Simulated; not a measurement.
Superlattices of relaxed bulk Au (Fm-3m, 17.03 Å³/atom, gap on the mesh 0.00 eV) and Pd in the same structure; m/n counts planes of the exchanged element, first for Au. Cell and atoms are relaxed, and the formation energy counts from both relaxed end members.

Level of theory: DFT PBEsol, scalar-relativistic, plane waves, PAW.

Plane waves to 420 eV, a k mesh through Γ of 12×12×4 on the computed 6-atom cell and Gaussian smearing (0.10 eV); no spin polarisation.

Start (3/3 along [111]):

```
CELL_PARAMETERS angstrom
2.81383 0.00000 0.00000
-1.40691 2.43685 0.00000
0.00000 0.00000 13.78488
ATOMIC_POSITIONS crystal
Au 0.00000 0.00000 0.00000
Au 0.33333 0.66667 0.16667
Au 0.66667 0.33333 0.33333
Pd 0.00000 0.00000 0.50000
Pd 0.33333 0.66667 0.66667
Pd 0.66667 0.33333 0.83333
```

Q: Give the relaxed structure and its energy.

A: The free energy falls by 22 meV/atom.

- formation energy (meV/atom): -13.0
- volume (Å³/atom): 15.79
- gap on the mesh (eV): 0

Relaxed structure:
```
Au Pd
1.0
     2.80912    0.00000    0.00000
    -1.40456    2.43277    0.00000
     0.00000    0.00000   13.86575
Au Pd
3 3
Direct
  0.00000 0.00000 0.99078
  0.33333 0.66667 0.16667
  0.66667 0.33333 0.34255
  0.00000 0.00000 0.50788
  0.33333 0.66667 0.66667
  0.66667 0.33333 0.82545
```

Spin-orbit coupling is left out, which matters for the bands of heavy elements.

Small energy differences in metals hang on the k mesh (about 10 mJ/m² or 1 to 2 meV/atom on the mesh of the relaxation).

The run took 97 s on 2 threads of AMD EPYC 7R43 64-Core Processor (Zen 3) (shared host), peak memory 0.67 GiB.